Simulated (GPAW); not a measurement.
# CuI (P6_3mc) in GPAW: convergence with k mesh

Aim: find how far k mesh must go before the results for CuI settle, at LDA. This setting moves, with any that are tied to it; all else stays.

Program: GPAW 26.7.0. These are calculated values, not measurements. Logs are shortened: lines on timing, memory, paths and dates and some standing lists are left out, and cuts for length are marked. The log counts tension as positive stress, the text compression.

### 1 The crystal as given

Symmetry: P6_3mc, No. 186, hexagonal system. The conventional cell has a = 4.310 Å, b = 4.310 Å, c = 7.090 Å, α = 90.00°, β = 90.00°, γ = 120.00°. I (site symmetry 3m) is surrounded by 4 Cu at 2.62 to 2.73 Å. Around Cu (site symmetry 3m) lie 4 I at 2.62 to 2.73 Å.

Measurements of this composition are mostly on another form, of space group No. 216.

### 2 With k mesh 2 × 2 × 1

run.py reads:

```python
from ase.dft.bandgap import bandgap
from ase.io import read, write
from ase.units import GPa
from gpaw import GPAW, PW

atoms = read('CuI.xyz')

calc = GPAW(mode=PW(600),
            xc='LDA',
            kpts={'size': (2, 2, 1), 'gamma': True},
            occupations={'name': 'fermi-dirac', 'width': 0.05},
            nbands=34,
            convergence={'density': 1e-05, 'energy': 1e-05},
            maxiter=100,
            txt='gpaw.txt')
atoms.calc = calc
energy = atoms.get_potential_energy()
forces = atoms.get_forces()
stress = atoms.get_stress()
calc.write('gs.gpw')
write('result.traj', atoms)
print(f'Energy: {energy:.6f} eV')
print('Forces (eV/A):')
print(forces.round(4))
print('Stress (GPa):', (stress / GPa).round(3))
print('Fermi level:', round(calc.get_fermi_level(), 4), 'eV')
print(f'Gap: {bandgap(calc)[0]:.4f} eV, direct: {bandgap(calc, direct=True)[0]:.4f} eV')
```

CuI.xyz reads:

```xyz
4
Lattice="4.3100000000 0.0000000000 0.0000000000 -2.1550000000 3.7325694903 0.0000000000 0.0000000000 0.0000000000 7.0900000000" Properties=species:S:1:pos:R:3 pbc="T T T"
I      2.1550000002      1.2441898300      6.2746500000
I     -0.0000000002      2.4883796603      2.7296500000
Cu     2.1550000002      1.2441898300      3.5450000000
Cu    -0.0000000002      2.4883796603      0.0000000000
```

Potentials or basis: the program's PAW data sets (release 1.2.1) made for this functional, pw.

Command:

```
$ OMP_NUM_THREADS=1 python run.py
```

gpaw.txt:

```text
__  _  _
 | _ |_)|_||  |
 |__||  | ||/\| - 26.7.0

Input parameters:
  mode=PW(ecut=600.0),
  convergence={'density': 1e-05, 'energy': 1e-05},
  kpts=MonkhorstPack(size=(2, 2, 1), gamma=True),
  maxiter=100,
  nbands=34,
  occupations=Occupations(name='fermi-dirac', width=0.05),
  xc=XC(name='LDA')

Diagonalizing LCAO Hamiltonian
Converting LCAO to pw mode

            I

        I   Cu

        Cu

Atoms  # Å, Bohr magnetons
|   | symbol |         x |        y |        z |    initial magnetic moments |
|---|--------|-----------|----------|----------|-----------------------------|
| 0 |      I |  2.155000 | 1.244190 | 6.274650 | ( 0.0000,  0.0000,  0.0000) |
| 1 |      I | -0.000000 | 2.488380 | 2.729650 | ( 0.0000,  0.0000,  0.0000) |
| 2 |     Cu |  2.155000 | 1.244190 | 3.545000 | ( 0.0000,  0.0000,  0.0000) |
| 3 |     Cu | -0.000000 | 2.488380 | 0.000000 | ( 0.0000,  0.0000,  0.0000) |

Unit cell  # Å
| periodic |         x |        y |        z |  lengths |     angles |
|----------|-----------|----------|----------|----------|------------|
|      yes |  4.310000 | 0.000000 | 0.000000 | 4.310000 |  90.000000 |
|      yes | -2.155000 | 3.732569 | 0.000000 | 4.310000 |  90.000000 |
|      yes |  0.000000 | 0.000000 | 7.090000 | 7.090000 | 120.000000 |

Number of symmetries: 6
Symmetry operations  # r_c * U_cc + t_c -> r_c
|   | kind |            matrix            |
|---|------|------------------------------|
| 0 |  σ   |  1, 1, 0,  0,-1, 0,  0, 0, 1 |
| 1 |  E   |  1, 0, 0,  0, 1, 0,  0, 0, 1 |
| 2 |  C3  |  0, 1, 0, -1,-1, 0,  0, 0, 1 |
| 3 |  σ   |  0,-1, 0, -1, 0, 0,  0, 0, 1 |
| 4 |  σ   | -1, 0, 0,  1, 1, 0,  0, 0, 1 |
| 5 |  C3  | -1,-1, 0,  1, 0, 0,  0, 0, 1 |

BZ-sampling:
  Number of BZ points: 4
  Number of IBZ points: 2

  Monkhorst-Pack size: [2, 2, 1]
  Monkhorst-Pack shift: [0.25, 0.25, 0.0]

K-points  # in reciprocal-cell coordinates
|   |                                coordinates |     weight |
|---|--------------------------------------------|------------|
| 0 | (  0.00000000,   0.00000000,   0.00000000) | 0.25000000 |
| 1 | (  0.50000000,   0.50000000,   0.00000000) | 0.75000000 |

Plane wave coefficients: 3803
Cutoff: 600.0 eV

Spin-components: 1 (collinear spins)
Bands:           34
Projectors:      22
Spin-degeneracy: 2
Datatype:        complex128

Parallelization:
  kpt:    1
  domain: 1
  band:   1

Density:
  Valence electrons: 36.0
  Components: 1
  Grid points: [25 25 42]
  Charge: 0.0  # |e|

Potential:
  Grid points: [25 25 42]

species:
  I:
    name:    Iodine
    Z:       53.0
    valence: 7
    core:    46
    charge:  0.0  # [|e|]
    compensation charges:
      type: gauss
      rc: 0.37  # [Å]
      lmax: 2
    cutoffs:
      filter: 2.06  # [Å]
      core: 2.90  # [Å]
    projectors
    | kind |    occ | energy [eV] | rcut [Å] |
    |------|--------|-------------|----------|
    |   5s |  2.000 |     -17.626 |    1.164 |
    |   5p |  5.000 |      -7.241 |    1.164 |
    |    s |        |       9.585 |    1.164 |
    |    p |        |      19.970 |    1.164 |
    |    d |        |       0.000 |    1.164 |

    Using partial waves for I as LCAO basis

  Cu:
    name:    Copper
    Z:       29.0
    valence: 11
    core:    18
    charge:  0.0  # [|e|]
    compensation charges:
      type: gauss
      rc: 0.33  # [Å]
      lmax: 2
    cutoffs:
      filter: 2.06  # [Å]
      core: 2.43  # [Å]
    projectors
    | kind |    occ | energy [eV] | rcut [Å] |
    |------|--------|-------------|----------|
    |   4s |  1.000 |      -4.857 |    1.164 |
    |   4p |  0.000 |      -0.783 |    1.164 |
    |   3d | 10.000 |      -5.324 |    1.058 |
    |    s |        |      22.354 |    1.164 |
    |    p |        |      26.429 |    1.164 |
    |    d |        |      21.887 |    1.058 |

    Using partial waves for Cu as LCAO basis

Reference energy: -476669.164552  # eV

eigensolver:
  PPCG
  Converge bands: occupied
  niter=2

density mixing:
  MSR1-Mixer
  Pratt-step length: 0.05
  Maximum mixing coefficient: 0.75
  Old densities: 10
  SVD Regularization: 0.005
  Good broyden scale: 1.0
  Trust region scale: 1.0
  Backstep threshold: 4.0
  History deletion threshold: 6.0
  Fourier metric: weight=20.0, sigma=0.015

occupation numbers:
  Fermi-Dirac:
    width: 0.0500  # eV

poisson solver:
  ecut: 4800.0  # eV

xc functional:
  name: None

convergence criteria:
- Maximum integral of absolute [dens]ity change: 1e-05 electrons / valence electron
- Maximum [total energy] change in last 3 cyles: 1e-05 eV / valence electron
- Maximum integral of absolute [eigenst]ate change: 4e-08 eV^2 / valence electron
maximum number of iterations: 100

SCF iterations
|iter     | |      energy | eigst |  dens |
|---------|-|-------------|-------|-------|
|iter:   1| |  -13.276363 | +0.28 |       |
|iter:   2| |  -13.059498 | -1.84 | -1.26 |
|iter:   3| |  -12.784958 | -1.61 | -1.36 |
|iter:   4| |  -12.765109 | -2.98 | -1.67 |
|iter:   5| |  -12.752544 | -3.53 | -1.87 |
|iter:   6| |  -12.752573 | -4.28 | -2.93 |
|iter:   7| |  -12.752390c| -4.78 | -3.09 |
|iter:   8| |  -12.752384c| -6.19 | -3.39 |
|iter:   9| |  -12.752384c| -7.39 | -4.00 |
|iter:  10| |  -12.752384c| -7.88c| -4.66 |
|iter:  11| |  -12.752384c| -8.17c| -5.16c|

Converged in 11 steps
Energy contributions relative to reference atoms: (reference = -476669.164552)

Energy contributions:
  Kinetic:           0.685519
  Coulomb:          -1.667445
  Zero:             -0.059229
  External:          0.000000
  Xc:              -11.711200
  Entropy:          -0.000060
  Spinorbit:         0.000000
  ----------------------------
  Free energy:     -12.752415
  Extrapolated:    -12.752384

dipole moment: (0.000018, 0.000032, -7.760839)  # |e|*Ang

Fermi level: 4.363
Eigenvalues  # (at kpt = [0.000, 0.000, 0.000])
| band index |      eig [eV] | occ [0-2] |
|------------|---------------|-----------|
|          0 |        -9.963 |     2.000 |
|        ... |               |           |
|         10 |         2.017 |     2.000 |
|         11 |         2.017 |     2.000 |
|         12 |         2.072 |     2.000 |
|         13 |         3.250 |     2.000 |
|         14 |         3.250 |     2.000 |
|         15 |         3.700 |     2.000 |
[... 8 lines left out ...]
|         24 |         9.821 |     0.000 |
|         25 |        11.425 |     0.000 |
|        ... |               |           |
|         33 |        16.416 |     0.000 |

Gap: 0.942 eV
Transition (v -> c):
  (s=0, k=0, n=17, [0.00, 0.00, 0.00]) -> (s=0, k=0, n=18, [0.00, 0.00, 0.00])
No difference between direct/indirect transitions

Forces  # eV/Ang
|        x |        y |        z |
|----------|----------|----------|
| -0.00000 | -0.00000 | -0.19421 |  # I    0
|  0.00000 |  0.00000 | -0.19396 |  # I    1
| -0.00000 |  0.00000 |  0.19402 |  # Cu   2
|  0.00000 | -0.00000 |  0.19384 |  # Cu   3

Stress tensor  # eV/Ang^3
|        x |        y |        z |
|----------|----------|----------|
| 0.001471 | 0.000000 | 0.000000 |
| 0.000000 | 0.001471 | 0.000000 |
| 0.000000 | 0.000000 | 0.049595 |

# Writing to gs.gpw (mode='')
```

Wall time 5.6 s (1 thread of Arm Neoverse V2, shared host); peak memory 0.17 GiB.

Results:

* Free energy: -12.7524 eV
* Pressure: -2.8 GPa
* Largest force: 0.194 eV/Å
* Band gap on the k mesh: 0.94 eV, direct

### 3 With k mesh 3 × 3 × 2

Edit run.py of step 2 so:

```diff
@@ -9,3 +9,3 @@
             xc='LDA',
-            kpts={'size': (2, 2, 1), 'gamma': True},
+            kpts={'size': (3, 3, 2), 'gamma': True},
             occupations={'name': 'fermi-dirac', 'width': 0.05},
```

CuI.xyz is that of step 2.

Potentials or basis: the program's PAW data sets (release 1.2.1) made for this functional, pw.

Command:

```
$ OMP_NUM_THREADS=1 python run.py
```

Run time: 13 s. Hardware: 1 thread of Arm Neoverse V2, shared host; peak memory 0.18 GiB.

Results:

```
Free energy            : -13.3778 eV
Pressure               : -4.0 GPa
Largest force          : 0.179 eV/Å
Band gap on the k mesh : 0.93 eV, direct
```

### 4 With k mesh 4 × 4 × 2

Edit run.py of step 3 so:

```diff
@@ -9,3 +9,3 @@
             xc='LDA',
-            kpts={'size': (3, 3, 2), 'gamma': True},
+            kpts={'size': (4, 4, 2), 'gamma': True},
             occupations={'name': 'fermi-dirac', 'width': 0.05},
```

CuI.xyz is that of step 3.

Command:

```
$ OMP_NUM_THREADS=1 python run.py
```

Run time: 17 s. Hardware: 1 thread of Arm Neoverse V2, shared host; peak memory 0.19 GiB.

Results (log left out):

```
Free energy            : -13.5138 eV
Pressure               : -4.4 GPa
Largest force          : 0.140 eV/Å
Band gap on the k mesh : 0.94 eV, direct
```

### 5 With k mesh 5 × 5 × 3

Edit run.py of step 4 so:

```diff
@@ -9,3 +9,3 @@
             xc='LDA',
-            kpts={'size': (4, 4, 2), 'gamma': True},
+            kpts={'size': (5, 5, 3), 'gamma': True},
             occupations={'name': 'fermi-dirac', 'width': 0.05},
```

CuI.xyz is that of step 4.

Command:

```
$ OMP_NUM_THREADS=1 python run.py
```

Run time: 25 s. Hardware: 1 thread of Arm Neoverse V2, shared host; peak memory 0.2 GiB.

It converged, with:

- Free energy: -13.5405 eV
- Pressure: -4.5 GPa
- Largest force: 0.130 eV/Å
- Band gap on the k mesh: 0.94 eV, direct

### 6 With k mesh 6 × 6 × 3

Edit run.py of step 5 so:

```diff
@@ -9,3 +9,3 @@
             xc='LDA',
-            kpts={'size': (5, 5, 3), 'gamma': True},
+            kpts={'size': (6, 6, 3), 'gamma': True},
             occupations={'name': 'fermi-dirac', 'width': 0.05},
```

CuI.xyz is that of step 5.

Potentials or basis: the program's PAW data sets (release 1.2.1) made for this functional, pw.

Command:

```
$ OMP_NUM_THREADS=1 python run.py
```

It took 34 s on 1 thread of Arm Neoverse V2, shared host; peak memory 0.21 GiB.

It converged, with:

| Item | Value |
| --- | --- |
| Free energy | -13.5478 eV |
| Pressure | -4.5 GPa |
| Largest force | 0.126 eV/Å |
| Band gap on the k mesh | 0.94 eV, direct |

### 7 With k mesh 7 × 7 × 4

Edit run.py of step 6 so:

```diff
@@ -9,3 +9,3 @@
             xc='LDA',
-            kpts={'size': (6, 6, 3), 'gamma': True},
+            kpts={'size': (7, 7, 4), 'gamma': True},
             occupations={'name': 'fermi-dirac', 'width': 0.05},
```

CuI.xyz is that of step 6.

Command:

```
$ OMP_NUM_THREADS=1 python run.py
```

Wall time 56 s (1 thread of Arm Neoverse V2, shared host); peak memory 0.25 GiB.

It converged, with:

```
Free energy            : -13.5509 eV
Pressure               : -4.5 GPa
Largest force          : 0.126 eV/Å
Band gap on the k mesh : 0.94 eV, direct
```

### 8 With k mesh 8 × 8 × 4

Edit run.py of step 7 so:

```diff
@@ -9,3 +9,3 @@
             xc='LDA',
-            kpts={'size': (7, 7, 4), 'gamma': True},
+            kpts={'size': (8, 8, 4), 'gamma': True},
             occupations={'name': 'fermi-dirac', 'width': 0.05},
```

CuI.xyz is that of step 7.

Command:

```
$ OMP_NUM_THREADS=1 python run.py
```

Run time: 70 s. Hardware: 1 thread of Arm Neoverse V2, shared host; peak memory 0.27 GiB.

It converged, with:

```
Free energy            : -13.5516 eV
Pressure               : -4.5 GPa
Largest force          : 0.126 eV/Å
Band gap on the k mesh : 0.94 eV, direct
```

### 9 With k mesh 10 × 10 × 5

Edit run.py of step 8 so:

```diff
@@ -9,3 +9,3 @@
             xc='LDA',
-            kpts={'size': (8, 8, 4), 'gamma': True},
+            kpts={'size': (10, 10, 5), 'gamma': True},
             occupations={'name': 'fermi-dirac', 'width': 0.05},
```

CuI.xyz is that of step 8.

Potentials or basis: the program's PAW data sets (release 1.2.1) made for this functional, pw.

Command:

```
$ OMP_NUM_THREADS=1 python run.py
```

It took 1.8 min on 1 thread of Arm Neoverse V2, shared host; peak memory 0.34 GiB.

It converged, with:

```
Free energy            : -13.5520 eV
Pressure               : -4.5 GPa
Largest force          : 0.126 eV/Å
Band gap on the k mesh : 0.94 eV, direct
```

### 10 Summary

```
     k mesh  energy less the tightest run, at zero smearing (meV/atom)  pressure (GPa)  largest force (eV/Å)  gap on the mesh (eV)  SCF cycles  CPU time (s)  peak memory (GiB)
  2 × 2 × 1                                                     199.89           -2.81                 0.194                 0.942          11           5.6               0.17
  3 × 3 × 2                                                      43.55           -4.00                 0.179                 0.931          11            13               0.18
  4 × 4 × 2                                                       9.55           -4.39                 0.140                 0.936          11            17               0.19
  5 × 5 × 3                                                       2.86           -4.45                 0.130                 0.938          11            25                0.2
  6 × 6 × 3                                                       1.04           -4.48                 0.126                 0.939          11            34               0.21
  7 × 7 × 4                                                       0.25           -4.49                 0.126                 0.940          11            56               0.25
  8 × 8 × 4                                                       0.10           -4.49                 0.126                 0.940          11            70               0.27
10 × 10 × 5                                                       0.00           -4.49                 0.126                 0.940          11           110               0.34
```

Against the tightest run, the energy stays within 1 meV/atom from 7 × 7 × 4 on; the pressure stays within 0.1 GPa from 5 × 5 × 3 on; the largest force stays within 0.005 eV/Å from 5 × 5 × 3 on; the gap on the mesh stays within 0.01 eV from 2 × 2 × 1 on. Meshes of other sizes hit other points, so gaps and Fermi surfaces needn't settle smoothly. The tightest run that finished is the yardstick and may itself not be fully converged.

Caveats: with these Cu and Au data sets, volumes or pressures lay over 1.5 % or 2 GPa off other programs in two to four cells of ten; spin-orbit coupling is left out, which moves the levels of the heavy elements.
